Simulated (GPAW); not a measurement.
The system is I.

```
I
1.0
     3.63503   -2.39502    0.00000
     3.63503    2.39502    0.00000
     0.00000    0.00000    9.79344
I
4
Direct
  0.64930 0.35070 0.38440
  0.14930 0.85070 0.11560
  0.35070 0.64930 0.61560
  0.85070 0.14930 0.88440
```

- Program: GPAW 26.7.0
- Task: relaxation of cell and atoms
- Functional: PBEsol
- Dispersion: D3(BJ)
- Potentials or basis: PAW data sets generated in the run's folder for this functional
- Cutoff: 600 eV
- Basis: pw
- k mesh: 5 × 5 × 2
- Occupations: fermi-dirac, width 0.05 eV
- Spin: no spin polarisation

At the start: pressure -0.7 GPa; volume 42.63 Å³/atom.

Q: Where does the relaxation end?

A: Over 23 steps the energy falls by 89.9 meV/atom and the volume is 35.95 Å³/atom (-15.7 %); space group Cmce (No. 64, to 0.05 Å).

Step by step:
```csv
step,energy change (eV),largest force (eV/Å),pressure (GPa),volume (Å³)
1,0.0000,0.9025,-0.72,170.52
2,-0.0435,0.6807,-1.11,170.18
3,-0.1423,0.0955,-2.07,167.65
4,-0.1789,0.1275,-2.25,165.02
5,-0.2164,0.3486,-2.01,160.40
6,-0.2433,0.4149,-1.52,156.92
7,-0.2848,0.3395,-0.43,151.93
8,-0.2989,0.2235,0.10,150.53
9,-0.3032,0.2118,0.09,150.46
10,-0.3308,0.2071,0.01,148.52
11,-0.3444,0.1714,-0.03,146.12
12,-0.3508,0.0767,-0.02,144.35
13,-0.3520,0.0215,0.01,143.77
14,-0.3522,0.0206,0.02,143.73
15,-0.3529,0.0376,0.05,143.58
16,-0.3541,0.0654,0.07,143.43
17,-0.3564,0.0912,0.09,143.27
18,-0.3585,0.0729,0.07,143.29
19,-0.3594,0.0244,0.05,143.51
20,-0.3595,0.0093,0.03,143.65
21,-0.3595,0.0080,0.03,143.67
22,-0.3596,0.0062,0.01,143.72
23,-0.3597,0.0075,-0.01,143.82
```

Final structure:
```
I
1.0
     3.50141   -2.13345   -0.00001
     3.50141    2.13345    0.00001
     0.00000    0.00003    9.62634
I
4
Direct
  0.67744 0.32256 0.37656
  0.17744 0.82256 0.12344
  0.32256 0.67744 0.62344
  0.82256 0.17744 0.87656
```

Caveat: the real-space grid changes only in steps as the cell moves; the volume moved by over 15 % at a fixed basis, so the end points are rough.

Cost: a run of the PBEsol+D3(BJ) cell relaxation behind this (4 atoms in its input) took 6.9 min on one thread of Intel Xeon 6975P-C (Granite Rapids). The host was shared, so the time is rough.
